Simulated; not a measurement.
**InAgO2: band gap under strain**

Aim: follow the gap of the published phase of InAgO2 through these states: +2.5 % biaxial strain in x and y, free along z; +4.5 % strain along z alone. 

Code: an electronic-structure code. PAW datasets, plane waves. The values are computed, spin-unpolarised, and not measurements.

### 1 The cell

The unstrained cell was relaxed with r2SCAN; in each strained cell the atoms were relaxed again with r2SCAN. Names of k-points are those of the unstrained zone, where strain can split equivalent points. First state: +2.5 % biaxial strain in x and y, free along z.

It is trigonal, R-3m (No. 166); conventional cell a = 3.368 Å, c = 18.693 Å, 15.30 Å³ an atom. In has 6 O at 2.20 Å; Ag has 2 O at 2.08 Å; O has 1 Ag at 2.08 Å and 3 In at 2.20 Å.

Coordinates:

```
CELL_PARAMETERS angstrom
1.68384 0.97216 6.23086
-1.68384 0.97216 6.23086
0.00000 -1.94433 6.23086
ATOMIC_POSITIONS crystal
In 0.50000 0.50000 0.50000
Ag 0.00000 0.00000 0.00000
O 0.11132 0.11132 0.11132
O 0.88868 0.88868 0.88868
```

### 2 +2.5 % biaxial strain in x and y, free along z: PBE

File input.yaml:

```yaml
crystal:
  lattice:
    - [1.6838389315, 0.9721648604, 6.2308556307]
    - [-1.6838389315, 0.9721648604, 6.2308556307]
    - [0.0, -1.9443297207, 6.2308556307]
  atoms:
    - { symbol: In, position: [0.5, 0.5, 0.5] }
    - { symbol: Ag, position: [0.0, 0.0, 0.0] }
    - { symbol: O, position: [0.1113210317, 0.1113210317, 0.1113210317] }
    - { symbol: O, position: [0.8886789683, 0.8886789683, 0.8886789683] }
kpoints:
  mp_grid: { grid: [10, 10, 10] }
  band_path:
    path:
      - [0.0, 0.0, 0.0]
      - [0.5, 0.5, 0.5]
      - [0.818316143, 0.181683857, 0.5]
      - [0.5, -0.181683857, 0.181683857]
      - [0.5, 0.0, 0.0]
      - [0.3408419285, -0.3408419285, 0.0]
      - [0.6591580715, 0.0, 0.3408419285]
      - [0.5, 0.0, 0.5]
      - [0.0, 0.390625, -0.390625]
    npoints: 1
hamiltonian:
  xc: pbe
scf:
  occupations: { method: fermi_dirac, width: 0.02 }
  n_extra_bands: 5
output:
  forces: true
  stress: true
  eigenvalues: true
  write_density: true
  write_potential: true
  elf: true
  volumetric_format: npy
```

Started as:

```bash
$ dft run input.yaml --threads 4 --pin off --max-ram 3686MiB --backend cpu --events-out ev --progress --plain --runs-dir out
```

After this run come: +2.5 % biaxial strain in x and y, free along z: r2SCAN; +2.5 % biaxial strain in x and y, free along z: HSE06; +4.5 % strain along z alone: PBE; +4.5 % strain along z alone: r2SCAN; +4.5 % strain along z alone: HSE06.

What does the calculation give?

**Answer**, as computed:

Least gap in eV (negative: overlap):

| state | PBE | r2SCAN | HSE06 |
| --- | --- | --- | --- |
| +2.5 % biaxial strain in x and y, free along z | 0.30 | 0.69 | 1.57 |
| +4.5 % strain along z alone | 0.14 | 0.53 | – |

In words: In PBE the gap is least under +4.5 % strain along z alone (0.14 eV) and largest under +2.5 % biaxial strain in x and y, free along z (0.30 eV). Spin-orbit coupling is left out of the table, though the cell holds In (Z = 49); in an element this heavy it can shift bands and gaps by tenths of an eV.

Time and hardware: 6 timed runs behind this (inputs of 4 atoms; 1 unconverged or failed) lasted 5.6 s to 3.3 min of wall time each (median 14 s), on 4 threads of Arm Neoverse N1. For example: PBE single point (2 runs), 5.6 to 6.7 s each; r2SCAN single point (2 runs), 13 to 14 s each; HSE06 single point, 3.3 min. The times give a sense of scale, and aren't a controlled comparison. The hosts were shared, so the times are rough. The program was a development build.
